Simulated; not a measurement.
SnAu$_{5}$: how the energy converges with the cutoff

SnAu$_{5}$, P1, a = 5.580 Å, b = 5.604 Å, c = 5.622 Å, α, β, γ = 54.0°, 54.1°, 53.0°. The program: PBEsol, PAW, cutoff varied, Γ-centred 8×8×8 mesh on 6 atoms, Gaussian smearing 0.10 eV; no spin polarisation. Single points at one geometry with displaced atoms, the cutoff alone changed; ΔE is the energy at zero smearing over the run at 420 eV. The runs up to 350 eV lie under the cutoff recommended for these PAW datasets.

```tsv
cutoff (eV)	ΔE (meV/atom)
200	8970.25
250	?
300	98.88
350	5.15
```

**Question.** Assume ΔE falls exponentially with the cutoff, fit y = ln ΔE against x, the cutoff in eV, to the other rows, and predict the missing value.

**Answer.** y = 9.102, 4.594, 1.639. Means x = 283.3, y = 5.1117; Σ(Δx)² = 11667, ΣΔxΔy = -572.7; the slope is their ratio. y = 19.02 − 0.04909 x, a factor of ten per 47 eV. At 250 eV this gives ΔE = 851.93 meV/atom. The run gave 1124.19, a ratio of 0.76. Between neighbouring rows the decay runs from a factor of ten per 39 eV to one per 55 eV, so one exponential is only a rough guide.

Cost: 5 runs of about 13 core-minutes in all, on AMD EPYC 7R43 (Zen 3) (shared hosts).